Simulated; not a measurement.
# ZrSi: further runs on a relaxed guess, part 2 of 3

This session takes a relaxed cell of ZrSi and sets out to compute bands, density of states and charges, tighten the relaxation, compute its phonons and repeat the electronic structure at other levels of theory.

DFT PBE, scalar-relativistic, plane waves, PAW. Earlier steps stand in the parts before.

## (4) Tight relaxation for the response runs, on the response runs' mesh and smearing

The input, input.yaml:

```yaml
crystal:
  lattice:
    - [1.885639949, -4.9789449834, 0.0]
    - [1.885639949, 4.9789449834, 0.0]
    - [0.0, 0.0, 3.7726850522]
  atoms:
    - { symbol: Zr, position: [0.8548956626, 0.1451043374, 0.25] }
    - { symbol: Zr, position: [0.1451043374, 0.8548956626, 0.75] }
    - { symbol: Si, position: [0.5785317538, 0.4214682462, 0.25] }
    - { symbol: Si, position: [0.4214682462, 0.5785317538, 0.75] }
basis:
  ecutwfc: 420
kpoints:
  mp_grid: { grid: [14, 14, 12] }
hamiltonian:
  xc: pbe
scf:
  occupations: { method: fermi_dirac, width: 0.15 }
output:
  forces: true
  stress: true
  eigenvalues: true
  write_density: true
  write_potential: true
  elf: true
  volumetric_format: npy
relax:
  adjacent_minimum: "off"
  f_tol: 0.001
  max_steps: 60
  cell: { stress_tol: 0.01 }
```

Launch:

```sh
> dft run input.yaml --threads 1 --pin off --max-ram 2560MiB --backend cpu --events-out ev --progress --plain --runs-dir out
```

Output:

```text
Warning: RAYON_NUM_THREADS=1 ignored (pool sized by the plan → 1); use --threads N
band count auto-derived: 21 (N_el = 32.0; filled up to band 16; 20 by the electrons, moments and atoms)
Engine: dft, x86_64-unknown-linux-gnu
Pseudopotentials: kind: paw
Pseudopotential: Zr, paw, valence charge 12, recommended cutoff 420 eV (normal), Zr.paw
Pseudopotential: Si, paw, valence charge 4, recommended cutoff 420 eV (normal), Si.paw
Functional definition: PBE
  parameter kappa = 0.804
  parameter beta = 0.06672455060314922
  exchange = pbe_x(kappa = kappa, mu = beta*pi^2/3)
  correlation = pbe_c(beta = beta)
Crystal: 4 atoms, lattice volume = 70.840 Å³
Basis set: ecut = 420 eV, 1363 PW (Γ), exchange–correlation on 72×72×54 points (8 copies of the dense FFT grid, shifted against one another)
Bands: 21, of which v1, the nominal top of the filled ones, is band 16 counted from 1 (15 counted from 0)
Symmetry: 8 space group operations
Space group: Cmcm (ITA 63), of the structure as read, at distance tolerance 4.1e-5 Å
k-points: 399 of 2352
Non-local potential: Zr, projectors of the file, l = 0: 3, l = 1: 2, l = 2: 2, l = 3: 2
Non-local potential: Si, projectors of the file, l = 0: 2, l = 1: 2, l = 2: 2
PAW form: soft (Blöchl's): semilocal exchange-correlation on the pseudo side does not see the compensation charge
PAW one-centre angular grid: Zr, 590 points (default); XC on 64 Gauss nodes
PAW one-centre angular grid: Si, 110 points (default); XC on 64 Gauss nodes
Initial density: superposition of atomic densities (neutral atoms: chi_scale 0, normalization atom), corrected by the library's trained network
Initial wavefunctions: pseudopotential atomic-orbital guess
Functional: x = pbe(κ = 0.804, μ = 0.2195149727645171), c = pbe(β = 0.06672455060314922)
SCF iter   1: F=—  HF=-9643.124530 eV  |F-HF|=—  |Δ(HF+E_count)|=         —  Δρ=2.50e-3  dr2=1.02e-2  ethr=1.77e-3  ⟨swp⟩=4.9  Hψ=40117  notcnv=0
preconditioner: auto → Kerker (q_TF=auto, 2.390 Å⁻¹)  [metal: Δε(μ)=0.007 eV  Ē_g=6.071 eV  σ=0.150 eV  W_gap=0.01  n_scr=12 (ndim 8)  ℏωp=17.6 eV  f_vac=0.000  D(μ)=1.31/eV (n_scr^D=8)]
SCF iter   2: F=—  HF=-9643.122673 eV  |F-HF|=—  |Δ(HF+E_count)|=   1.86e-3  Δρ=1.34e-3  dr2=2.68e-3  ethr=3.18e-5  ⟨swp⟩=1.0  Hψ=11611  notcnv=0
SCF iter   3: F=—  HF=-9643.122171 eV  |F-HF|=—  |Δ(HF+E_count)|=   5.03e-4  Δρ=2.83e-4  dr2=9.84e-5  ethr=8.39e-6  ⟨swp⟩=2.0  Hψ=11339  notcnv=0
SCF iter   4: F=—  HF=-9643.122156 eV  |F-HF|=—  |Δ(HF+E_count)|=   1.45e-5  Δρ=5.41e-5  dr2=1.46e-6  ethr=3.07e-7  ⟨swp⟩=2.0  Hψ=12392  notcnv=0
SCF iter   5: F=—  HF=-9643.122156 eV  |F-HF|=—  |Δ(HF+E_count)|=   1.28e-7  Δρ=1.27e-5  dr2=1.34e-7  ethr=4.57e-9  ⟨swp⟩=2.5  Hψ=13606  notcnv=0
SCF iter   6: F=-9643.122156 eV  HF=-9643.122156 eV  |F-HF|=2.87e-10  |Δ(HF+E_count)|=   1.08e-8  Δρ=1.85e-6  dr2=2.06e-9  ethr=3.13e-10  ⟨swp⟩=7.9  Hψ=52891  notcnv=0
SCF 1 converged in 6 iterations: F = -9643.122156 eV  dr2 = 2.06e-9
relax step   1: F+E_penalty+E_count = -9643.12215611 eV  Δ(F+E_penalty+E_count) = +0.000e0 eV  max|allowed force component| = 3.063e-2 eV/Å  Δτ_max = 0.0000 Å  P = +0.108 GPa  Ω = 70.840 Å³  (6 SCF iters, dr2 threshold 1.00e-7 eV, accepted)
Crystal: 4 atoms, lattice volume = 71.022 Å³
Initial density: handed on by an earlier stage of this run
Initial wavefunctions: those handed on with the density
iter 1 solved again at ethr=1.10e-5 eV; its pass at ethr=3.10e-3 eV (dr2=3.53e-3 eV) is discarded
SCF iter   1: F=—  HF=-9643.121989 eV  |F-HF|=—  |Δ(HF+E_count)|=         —  Δρ=1.20e-3  dr2=3.65e-3  ethr=1.10e-5  ⟨swp⟩=2.4  Hψ=43590  notcnv=0
preconditioner: auto → Kerker (q_TF=auto, 2.389 Å⁻¹)  [metal: Δε(μ)=0.003 eV  Ē_g=6.086 eV  σ=0.150 eV  W_gap=0.00  n_scr=12 (ndim 8)  ℏωp=17.6 eV  f_vac=0.000  D(μ)=1.36/eV (n_scr^D=8)]
SCF iter   2: F=—  HF=-9643.121415 eV  |F-HF|=—  |Δ(HF+E_count)|=   5.74e-4  Δρ=7.32e-4  dr2=1.48e-3  ethr=1.10e-5  ⟨swp⟩=1.0  Hψ=8384  notcnv=0
SCF iter   3: F=—  HF=-9643.120989 eV  |F-HF|=—  |Δ(HF+E_count)|=   4.26e-4  Δρ=1.11e-4  dr2=1.43e-5  ethr=4.62e-6  ⟨swp⟩=2.0  Hψ=11159  notcnv=0
SCF iter   4: F=—  HF=-9643.120991 eV  |F-HF|=—  |Δ(HF+E_count)|=   1.98e-6  Δρ=2.52e-5  dr2=5.23e-7  ethr=4.48e-8  ⟨swp⟩=2.0  Hψ=11728  notcnv=0
SCF iter   5: F=-9643.120991 eV  HF=-9643.120991 eV  |F-HF|=1.06e-9  |Δ(HF+E_count)|=   9.49e-8  Δρ=3.67e-6  dr2=6.59e-9  ethr=3.11e-10  ⟨swp⟩=9.1  Hψ=57751  notcnv=0
SCF 2 converged in 5 iterations: F = -9643.120991 eV  dr2 = 6.59e-9
relax step   2: F+E_penalty+E_count = -9643.12099128 eV  Δ(F+E_penalty+E_count) = +1.165e-3 eV  max|allowed force component| = 1.162e-1 eV/Å  Δτ_max = 0.0127 Å  P = -0.141 GPa  Ω = 71.022 Å³  energy of the carried Pulay correction = -3.106e-5 eV  (5 SCF iters, dr2 threshold 9.96e-8 eV, rejected (line search))
Crystal: 4 atoms, lattice volume = 70.902 Å³
iter 1 solved again at ethr=6.70e-6 eV; its pass at ethr=3.10e-3 eV (dr2=2.15e-3 eV) is discarded
SCF iter   1: F=—  HF=-9643.122882 eV  |F-HF|=—  |Δ(HF+E_count)|=         —  Δρ=9.22e-4  dr2=2.21e-3  ethr=6.70e-6  ⟨swp⟩=2.3  Hψ=42323  notcnv=0
preconditioner: auto → Kerker (q_TF=auto, 2.389 Å⁻¹)  [metal: Δε(μ)=0.008 eV  Ē_g=6.084 eV  σ=0.150 eV  W_gap=0.01  n_scr=12 (ndim 8)  ℏωp=17.6 eV  f_vac=0.000  D(μ)=1.32/eV (n_scr^D=8)]
SCF iter   2: F=—  HF=-9643.122536 eV  |F-HF|=—  |Δ(HF+E_count)|=   3.46e-4  Δρ=5.68e-4  dr2=9.06e-4  ethr=6.70e-6  ⟨swp⟩=1.0  Hψ=8386  notcnv=0
SCF iter   3: F=—  HF=-9643.122280 eV  |F-HF|=—  |Δ(HF+E_count)|=   2.56e-4  Δρ=8.60e-5  dr2=7.05e-6  ethr=2.83e-6  ⟨swp⟩=2.0  Hψ=11179  notcnv=0
SCF iter   4: F=—  HF=-9643.122287 eV  |F-HF|=—  |Δ(HF+E_count)|=   7.61e-6  Δρ=1.88e-5  dr2=3.12e-7  ethr=2.20e-8  ⟨swp⟩=2.1  Hψ=12030  notcnv=0
SCF iter   5: F=—  HF=-9643.122287 eV  |F-HF|=—  |Δ(HF+E_count)|=   2.07e-7  Δρ=2.77e-6  dr2=3.57e-9  ethr=9.76e-10  ⟨swp⟩=2.2  Hψ=11907  notcnv=0
SCF iter   6: F=—  HF=-9643.122287 eV  |F-HF|=—  |Δ(HF+E_count)|=   1.29e-9  Δρ=6.62e-7  dr2=2.49e-10  ethr=1.12e-11  ⟨swp⟩=2.4  Hψ=14164  notcnv=0
SCF iter   7: F=—  HF=-9643.122287 eV  |F-HF|=—  |Δ(HF+E_count)|=  3.09e-11  Δρ=1.01e-7  dr2=5.44e-12  ethr=1.00e-12  ⟨swp⟩=1.5  Hψ=10929  notcnv=0
SCF iter   8: F=-9643.122287 eV  HF=-9643.122287 eV  |F-HF|=1.82e-12  |Δ(HF+E_count)|=    0.00e0  Δρ=1.87e-8  dr2=2.67e-13  ethr=1.00e-12  ⟨swp⟩=4.4  Hψ=30069  notcnv=0
the search or the solves at the SCF's close seem to have found levels that the self-consistency loop had missed (the run counts 1). By its estimate they hold 2.46e-11 electrons. The energies and the density leave them out; if the run goes on with those levels, later outputs use occupations computed again with them
SCF 3 converged in 8 iterations: F = -9643.122287 eV  dr2 = 2.67e-13
relax step   3: F+E_penalty+E_count = -9643.12228702 eV  Δ(F+E_penalty+E_count) = -1.309e-4 eV  max|allowed force component| = 4.782e-3 eV/Å  Δτ_max = 0.0030 Å  P = +0.009 GPa  Ω = 70.902 Å³  energy of the carried Pulay correction = -1.070e-5 eV  (8 SCF iters, accepted)
Crystal: 4 atoms, lattice volume = 70.908 Å³
iter 1 solved again at ethr=1.93e-9 eV; its pass at ethr=3.10e-3 eV (dr2=6.17e-7 eV) is discarded
SCF iter   1: F=—  HF=-9643.122280 eV  |F-HF|=—  |Δ(HF+E_count)|=         —  Δρ=1.71e-5  dr2=6.52e-7  ethr=1.93e-9  ⟨swp⟩=2.1  Hψ=46312  notcnv=0
preconditioner: auto → Kerker (q_TF=auto, 2.389 Å⁻¹)  [metal: Δε(μ)=0.013 eV  Ē_g=6.086 eV  σ=0.150 eV  W_gap=0.02  n_scr=12 (ndim 8)  ℏωp=17.6 eV  f_vac=0.000  D(μ)=1.33/eV (n_scr^D=8)]
SCF iter   2: F=—  HF=-9643.122288 eV  |F-HF|=—  |Δ(HF+E_count)|=   8.63e-6  Δρ=9.99e-6  dr2=2.20e-7  ethr=1.93e-9  ⟨swp⟩=1.6  Hψ=9996  notcnv=0
SCF iter   3: F=—  HF=-9643.122288 eV  |F-HF|=—  |Δ(HF+E_count)|=   6.11e-8  Δρ=1.53e-6  dr2=4.07e-9  ethr=6.89e-10  ⟨swp⟩=2.0  Hψ=11287  notcnv=0
SCF iter   4: F=-9643.122288 eV  HF=-9643.122288 eV  |F-HF|=8.91e-11  |Δ(HF+E_count)|=   1.16e-9  Δρ=4.63e-7  dr2=1.97e-10  ethr=4.47e-12  ⟨swp⟩=6.2  Hψ=40363  notcnv=0
SCF 4 converged in 4 iterations: F = -9643.122288 eV  dr2 = 1.97e-10
relax step   4: F+E_penalty+E_count = -9643.12228832 eV  Δ(F+E_penalty+E_count) = -1.304e-6 eV  max|allowed force component| = 2.231e-3 eV/Å  Δτ_max = 0.0002 Å  P = -0.002 GPa  Ω = 70.908 Å³  energy of the carried Pulay correction = -1.165e-5 eV  (4 SCF iters, dr2 threshold 1.43e-9 eV, accepted)
Crystal: 4 atoms, lattice volume = 70.901 Å³
iter 1 solved again at ethr=4.75e-10 eV; its pass at ethr=3.10e-3 eV (dr2=1.52e-7 eV) is discarded
SCF iter   1: F=—  HF=-9643.122281 eV  |F-HF|=—  |Δ(HF+E_count)|=         —  Δρ=1.29e-5  dr2=1.85e-7  ethr=4.75e-10  ⟨swp⟩=2.3  Hψ=46514  notcnv=0
preconditioner: auto → Kerker (q_TF=auto, 2.390 Å⁻¹)  [metal: Δε(μ)=0.012 eV  Ē_g=6.087 eV  σ=0.150 eV  W_gap=0.02  n_scr=12 (ndim 8)  ℏωp=17.6 eV  f_vac=0.000  D(μ)=1.33/eV (n_scr^D=8)]
SCF iter   2: F=—  HF=-9643.122290 eV  |F-HF|=—  |Δ(HF+E_count)|=   8.66e-6  Δρ=7.75e-6  dr2=6.75e-8  ethr=4.75e-10  ⟨swp⟩=2.0  Hψ=10522  notcnv=0
SCF iter   3: F=—  HF=-9643.122290 eV  |F-HF|=—  |Δ(HF+E_count)|=   2.22e-8  Δρ=1.07e-6  dr2=6.57e-10  ethr=2.11e-10  ⟨swp⟩=2.0  Hψ=11262  notcnv=0
SCF iter   4: F=-9643.122290 eV  HF=-9643.122290 eV  |F-HF|=3.64e-12  |Δ(HF+E_count)|=  1.60e-10  Δρ=3.27e-7  dr2=5.94e-11  ethr=1.00e-12  ⟨swp⟩=6.0  Hψ=39421  notcnv=0
SCF 5 converged in 4 iterations: F = -9643.122290 eV  dr2 = 5.94e-11
relax step   5: F+E_penalty+E_count = -9643.12228961 eV  Δ(F+E_penalty+E_count) = -1.289e-6 eV  max|allowed force component| = 9.303e-4 eV/Å  Δτ_max = 0.0001 Å  P = +0.013 GPa  Ω = 70.901 Å³  energy of the carried Pulay correction = -1.052e-5 eV  (4 SCF iters, dr2 threshold 3.11e-10 eV, accepted)
iter 1 solved again at ethr=5.03e-10 eV; its pass at ethr=3.10e-3 eV (dr2=1.61e-7 eV) is discarded
SCF iter   1: F=—  HF=-9643.122280 eV  |F-HF|=—  |Δ(HF+E_count)|=         —  Δρ=9.76e-6  dr2=2.01e-7  ethr=5.03e-10  ⟨swp⟩=2.0  Hψ=46319  notcnv=0
preconditioner: auto → Kerker (q_TF=auto, 2.389 Å⁻¹)  [metal: Δε(μ)=0.012 eV  Ē_g=6.086 eV  σ=0.150 eV  W_gap=0.02  n_scr=12 (ndim 8)  ℏωp=17.6 eV  f_vac=0.000  D(μ)=1.33/eV (n_scr^D=8)]
SCF iter   2: F=—  HF=-9643.122289 eV  |F-HF|=—  |Δ(HF+E_count)|=   8.70e-6  Δρ=5.62e-6  dr2=6.96e-8  ethr=5.03e-10  ⟨swp⟩=2.0  Hψ=10846  notcnv=0
SCF iter   3: F=—  HF=-9643.122289 eV  |F-HF|=—  |Δ(HF+E_count)|=   1.99e-8  Δρ=1.00e-6  dr2=1.80e-9  ethr=2.18e-10  ⟨swp⟩=2.0  Hψ=11205  notcnv=0
SCF iter   4: F=-9643.122289 eV  HF=-9643.122289 eV  |F-HF|=3.82e-11  |Δ(HF+E_count)|=  5.15e-10  Δρ=3.35e-7  dr2=1.06e-10  ethr=3.76e-12  ⟨swp⟩=6.0  Hψ=40017  notcnv=0
SCF 6 converged in 4 iterations: F = -9643.122289 eV  dr2 = 1.06e-10
relax step   6: F+E_penalty+E_count = -9643.12228900 eV  Δ(F+E_penalty+E_count) = +6.096e-7 eV  max|allowed force component| = 5.135e-5 eV/Å  Δτ_max = 0.0001 Å  P = -0.000 GPa  Ω = 70.908 Å³  energy of the carried Pulay correction = -1.159e-5 eV  (4 SCF iters, dr2 threshold 1.20e-9 eV, accepted)
Initial wavefunctions: pseudopotential atomic-orbital guess (no wavefunctions were taken with the density)
iter 1 solved again at ethr=9.22e-8 eV; its pass at ethr=3.10e-3 eV (dr2=2.95e-5 eV) is discarded
SCF iter   1: F=—  HF=-9643.122294 eV  |F-HF|=—  |Δ(HF+E_count)|=         —  Δρ=1.85e-6  dr2=6.65e-10  ethr=9.22e-8  ⟨swp⟩=3.1  Hψ=65575  notcnv=0
eigensolver tolerance schedule: the retry pair's looser diagonalisation over-reported the residual by 44370.16 of it (diagonalisation noise at an unbounded share of the residual, at the tolerance the schedule requests for it); recorded, not acted on — ethr = c·dr2/N_el stays at c = 1.0e-1
SCF iter   2: F=—  HF=-9643.122302 eV  |F-HF|=—  |Δ(HF+E_count)|=   8.20e-6  Δρ=8.57e-7  dr2=1.25e-10  ethr=2.08e-12  ⟨swp⟩=3.1  Hψ=19524  notcnv=0
SCF iter   3: F=—  HF=-9643.122302 eV  |F-HF|=—  |Δ(HF+E_count)|=  1.76e-10  Δρ=4.40e-7  dr2=3.77e-11  ethr=1.00e-12  ⟨swp⟩=1.0  Hψ=8379  notcnv=0
SCF iter   4: F=-9643.122302 eV  HF=-9643.122302 eV  |F-HF|=3.64e-12  |Δ(HF+E_count)|=  5.64e-11  Δρ=3.57e-8  dr2=1.59e-12  ethr=1.00e-12  ⟨swp⟩=4.1  Hψ=35002  notcnv=0
SCF 7 converged in 4 iterations: F = -9643.122302 eV  dr2 = 1.59e-12
relax step   7: F+E_penalty+E_count = -9643.12230185 eV  Δ(F+E_penalty+E_count) = -1.285e-5 eV  max|allowed force component| = 5.450e-5 eV/Å  Δτ_max = 0.0000 Å  P = +0.000 GPa  Ω = 70.908 Å³  stress off target by 2.08e-3 GPa  SCF on the basis re-selected at this cell (its energy is not comparable with the rows above)  (4 SCF iters)
basis re-selected at this cell: Δ(F+E_penalty+E_count) = -1.285e-5 eV, ΔP = +0.000 GPa vs the last step (what re-selecting the basis moved, of the pressure what is left beyond the Pulay correction that the steps carried, after the strain that the cell walked since its last selection, with what the two solves' SCF thresholds leave and, on support functions, any second-order correction that the steps lacked; it is no measure of the basis error at this ecutwfc). This SCF's stress stands 2.08e-3 GPa from its target on what of the cell is left free (relax.cell.stress_tol is 1.00e-2 GPa) and its largest allowed force component is 5.45e-5 eV/Å (relax.f_tol is 1.00e-3 eV/Å): within both
SCF converged after 4 iterations
Free energy (F): -9643.122302 eV
Harris-Foulkes:  -9643.122302 eV  (|F-HF|=3.64e-12)
Internal energy: -9643.018780 eV  (E = F + TS)
E sigma→0 (E₀):  -9643.070541 eV
Entropy (-TS):   -0.103522 eV (-25.880 meV/atom)
Fermi energy:    13.515297 eV
--- Per-component energies (eV) ---
  E_band       = -148.906893
  E_kinetic    = 752.757825
  E_local      = -1344.073573  (includes V_loc(G=0)·N_el)
  E_nonlocal   = 210.344146
  E_hartree    = 439.225678
  E_xc         = -437.791263
  E_vxc        = -480.944693  (∫ρ·V_xc dr)
  E_paw        = -6933.482445  (= ΣΔE_a)
  E_vpaw       = -165.442013  (= ΣTr[D̂ρ^β])
  E_aug_tail   = 0.000063  (compensation charges beyond the density's cutoff)
  E_ewald      = -2329.999212
  E_smearing   = -0.103522  (= −TS)
  E_closure    = -0.000000  (closes the sum)
  Σ components = -9643.122302   (vs F -9643.122302, Δ=0.00e0)
--- Forces (eV/Å), atoms counted from 1 ---
  atom   1  Zr     0.00000000    -0.00000399    -0.00000000
  atom   2  Zr    -0.00000000     0.00000399     0.00000000
  atom   3  Si     0.00000000     0.00005450    -0.00000000
  atom   4  Si    -0.00000000    -0.00005450     0.00000000
  max |Σ_I F_I| component: 1.04e-16 eV/Å
--- Stress (GPa, compression-positive) ---
        0.002084      -0.000000       0.000000
       -0.000000      -0.000187       0.000000
        0.000000       0.000000      -0.001407
  P = ⅓ Tr σ = 0.0002 GPa (0.002 kbar)
--- Band table (eV; the first three rows and the last of 399) ---
  k-point 0: bands = ["-35.2248", "-35.1555", "-13.4775", "-13.3307", "-13.3061", "-13.1966", "-13.1172", "-13.0901", "2.1610", "6.6262", "10.1414", "10.9798", "10.9843", "11.0845", "12.7654", "13.9720", "14.0039", "14.6476", "14.9730", "15.5566", "15.7870"]
  k-point 1: bands = ["-35.2232", "-35.1563", "-13.4706", "-13.3368", "-13.3034", "-13.1975", "-13.1298", "-13.0951", "2.2395", "6.6580", "10.1996", "10.2005", "11.0462", "11.6350", "12.6561", "13.5066", "13.9536", "14.7121", "15.3242", "15.4586", "15.9089"]
  k-point 2: bands = ["-35.2185", "-35.1585", "-13.4505", "-13.3524", "-13.2954", "-13.2004", "-13.1645", "-13.1104", "2.4714", "6.7073", "9.4194", "10.3626", "10.9512", "12.0879", "12.3235", "12.7878", "13.9154", "14.8972", "15.4006", "15.7193", "16.1078"]
  k-point 398: bands = ["-35.1835", "-35.1835", "-13.5231", "-13.5231", "-13.2381", "-13.2381", "-13.1071", "-13.1071", "5.0345", "5.0345", "8.7494", "8.7494", "11.5741", "11.5741", "12.3117", "12.3117", "14.1398", "14.1398", "14.9926", "14.9926", "16.5218"]
--- Relaxed structure (6 steps of the walk, 5 accepted, 1 SCFs on fresh bases) ---
  F+E_penalty+E_count = -9643.12230185 eV   max|allowed force component| = 5.450e-5 eV/Å   (the final SCF, on the basis selected at the relaxed cell)
  cell:  # Å, volume = 70.9075 Å³
    - [1.888239035994297, -4.9786174246811346, -2.0258343294034395e-33]
    - [1.888239035994297, 4.9786174246811346, -5.194621438666302e-34]
    - [-2.4584432919924738e-33, 5.7071004463517255e-34, 3.7713476615277557]
  atoms:
    - { symbol: Zr, position: [0.8551910244566832, 0.1448089755433169, 0.25000000000000006] }
    - { symbol: Zr, position: [0.1448089755433169, 0.8551910244566832, 0.7500000000000001] }
    - { symbol: Si, position: [0.5786509472297254, 0.4213490527702745, 0.25000000000000006] }
    - { symbol: Si, position: [0.4213490527702745, 0.5786509472297254, 0.7500000000000001] }
```

Run time: 79 s. Hardware: 1 thread of AMD EPYC 9R45 (Zen 5), shared host; peak memory 0.82 GiB.

Relaxation path:

```
step  E - E(step 1) (eV/cell)  largest force component (eV/Å)  pressure (GPa)  volume (Å³)
   1                   0.0000                          0.0306            0.11        70.84
   2                   0.0012                          0.1162           -0.14        71.02
   3                  -0.0001                          0.0048            0.01        70.90
   4                  -0.0001                          0.0022            0.00        70.91
   5                  -0.0001                          0.0009            0.01        70.90
   6                  -0.0001                          0.0001            0.00        70.91
   7                  -0.0001                          0.0001            0.00        70.91
```

Step 1 is the start. Step 7 repeats the geometry before it on a plane-wave basis chosen anew for that cell, so its energy need not be comparable with the rows above. Step 2 was tried and not accepted.

Lengths and angles in the start's conventional setting:

|  | before | after | change |
| --- | --- | --- | --- |
| a (Å) | 3.771 | 3.776 | +0.1 % |
| b (Å) | 9.958 | 9.957 | 0.0 % |
| c (Å) | 3.773 | 3.771 | 0.0 % |
| volume (Å³/atom) | 17.71 | 17.73 | +0.1 % |
| shortest distance (Å) | 2.450 | 2.451 | 0.0 % |
| space group (0.01 Å) | Cmcm | Cmcm | same |

The run keeps the 8 symmetry operations of the start, so it could not have lowered the symmetry.

Axes a, b and c in the maps are those of this run's conventional cell (a, b, c = 3.776, 9.957, 3.771 Å).

Density in a lattice plane of the grid's cell (edges 9.96 and 3.77 Å, at 0.500 of the third edge), which holds Zr and Si.

Values in e/Å³, 6 rows by 12 columns:
```
0.39 0.16 0.40 0.44 3.93 2.31 0.16 0.15 0.13 0.12 0.14 0.21
0.39 0.16 0.40 0.44 3.93 2.31 0.16 0.15 0.13 0.12 0.14 0.21
0.42 0.38 0.26 0.18 0.62 0.33 0.15 0.33 0.62 0.18 0.26 0.38
0.39 0.21 0.14 0.12 0.13 0.15 0.16 2.31 3.93 0.44 0.40 0.16
0.39 0.21 0.14 0.12 0.13 0.15 0.16 2.31 3.93 0.44 0.40 0.16
0.42 0.38 0.26 0.18 0.62 0.33 0.15 0.33 0.62 0.18 0.26 0.38
```
Columns run along the first of these edges and rows up along the second, over one cell in 12 and 6 even steps from the bottom left corner. Atoms in the plane (fractional): Zr at (0.64, 0.25), Zr at (0.36, 0.75), Si at (0.92, 0.25), Si at (0.08, 0.75).

ELF in the same plane.

Values, 6 rows by 12 columns:
```
0.58 0.28 0.75 0.23 0.60 0.78 0.18 0.28 0.19 0.41 0.41 0.42
0.58 0.28 0.75 0.23 0.60 0.78 0.18 0.28 0.19 0.41 0.41 0.43
0.74 0.67 0.71 0.20 0.38 0.18 0.26 0.18 0.38 0.20 0.71 0.67
0.58 0.43 0.41 0.41 0.19 0.28 0.18 0.78 0.60 0.23 0.75 0.28
0.58 0.42 0.41 0.41 0.19 0.28 0.18 0.78 0.60 0.23 0.75 0.28
0.74 0.67 0.71 0.20 0.38 0.18 0.26 0.18 0.38 0.20 0.71 0.67
```
Columns run along the first of these edges and rows up along the second, over one cell in 12 and 6 even steps from the bottom left corner. Atoms in the plane (fractional): Zr at (0.64, 0.25), Zr at (0.36, 0.75), Si at (0.92, 0.25), Si at (0.08, 0.75).

Both are smooth fields of the valence electrons: close to the nuclei they are not physical.

Outside the cores ELF peaks at 0.80 beside Si, off the lines to its neighbours, 1.0 Å from Si; 0.74 on the Si–Si line, 1.2 Å from Si; 0.46 between the atoms, 2.1 Å from Zr.

(Continued in part 3 of 3.)
